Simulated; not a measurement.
# CaHI: the effect of functional

CaHI:

```
I Ca H
1.0
     4.07100    0.00000    0.00000
     0.00000    4.07100    0.00000
     0.00000    0.00000    8.94100
I Ca H
2 2 2
Direct
  0.50000 0.00000 0.32500
  0.00000 0.50000 0.67500
  0.50000 0.00000 0.84000
  0.00000 0.50000 0.16000
  0.50000 0.50000 0.00000
  0.00000 0.00000 0.00000
```

Alike in all runs:

| Quantity | Value |
| --- | --- |
| Program | unnamed code |
| Task | band structure |
| Potentials or basis | all-electron LAPW, scalar-relativistic |
| Basis error allowed | 0.002 eV/atom |
| k mesh | 7 × 7 × 3 |
| Occupations | fermi-dirac, width 0.05 eV |
| Spin | no spin polarisation |

Q: One run gave: gap on the mesh 3.85 eV; pressure -1.4 GPa; largest force 0.92 eV/Å. Which functional did it use?
A. r2SCAN
B. LDA
C. PBEsol

A: A.

```csv
functional,cutoff,gap on the mesh (eV),pressure (GPa),largest force (eV/Å)
PBEsol,139 eV,3.25,-2.8,0.86
LDA,139 eV,3.18,-4.2,0.83
r2SCAN,140 eV,3.85,-1.4,0.92
```

Caveats: spin-orbit coupling is left out, which moves the levels of the heavy elements.

A k mesh can miss the band edges.

Not every run made on this cell is shown here.

Wall-clock times with 6 atoms in the input: LDA band structure, 16 s; PBEsol band structure, 19 s; r2SCAN band structure, 21 s. They ran on 4 threads of Intel Xeon at 2.5 GHz (Skylake/Cascade Lake). This isn't a like-for-like benchmark. The hosts were shared, and the program was a development build.
